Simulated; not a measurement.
# GeAs: the cost of one run

All numbers below are computed with an electronic-structure code (DFT, r2SCAN, no spin polarisation, plane waves, PAW).

### 1 The system as given

The structure is tetragonal, space group I4mm (No. 107). The conventional cell has a = 3.685 Å, b = 3.685 Å, c = 5.785 Å, α = 90.00°, β = 90.00°, γ = 90.00°. Around As (site symmetry 4mm) lie 5 Ge at 2.39 to 2.65 Å. Ge (site symmetry 4mm) has 5 As at 2.39 to 2.65 Å as nearest neighbours.

In its conventional cell, by symmetry (the run takes the cell typed in the input):

```cif
data_structure
_symmetry_space_group_name_H-M 'I4mm'
_symmetry_Int_Tables_number 107
_cell_length_a 3.6848
_cell_length_b 3.6848
_cell_length_c 5.7846
_cell_angle_alpha 90.000
_cell_angle_beta 90.000
_cell_angle_gamma 90.000
_cell_volume 78.54
loop_
_atom_site_label
_atom_site_type_symbol
_atom_site_symmetry_multiplicity
_atom_site_Wyckoff_symbol
_atom_site_fract_x
_atom_site_fract_y
_atom_site_fract_z
_atom_site_occupancy
As1 As 2 a 0.00000 0.00000 0.41400 1
Ge1 Ge 2 a 0.00000 0.00000 0.00000 1
```

The first density is read from a saved solution for the starting cell.

### 2 The relaxation

File input.yaml:

```yaml
crystal:
  lattice:
    - [-1.84239803, 1.84239803, 2.89229215]
    - [1.84239803, -1.84239803, 2.89229215]
    - [1.84239803, 1.84239803, -2.89229215]
  atoms:
    - { symbol: As, position: [0.414, 0.414, 0.0] }
    - { symbol: Ge, position: [0.0, 0.0, 0.0] }
  symmetry: { tolerance: 0.0003 }
kpoints:
  mp_grid: { grid: [10, 10, 10], shift: [0, 0, 0] }
magnetization:
  spin_polarized: false
scf:
  occupations: { method: cold, width: 0.137 }
  lower_state_search: "off"
hamiltonian:
  pseudopotentials: { kind: paw }
  xc: r2scan
basis:
  ecutwfc: 500
  fft_grid_basis: typed
relax:
  max_steps: 80
  cell: { p_target: 20.0 }
output:
  forces: true
  stress: true
  eigenvalues: true
  bader: true
  populations: true
  elf: true
  write_potential: true
  volumetric_format: npy
  dos:
    e_range: [-12, 8]
    de: 0.05
    projected: { site_lists: { As: [As], Ge: [Ge] } }
  write_density: true
checkpoint:
  read: saved_state
```

Launch:

```bash
$ dft run input.yaml --threads 2 --pin off --max-ram 3584MiB --backend cpu --events-out ev --progress --plain --runs-dir out
```

**Question.** How long does this run take on 2 threads of Arm Neoverse V2, shared host, and how much memory does it need?

About 54 s, with a peak of 0.56 GiB.
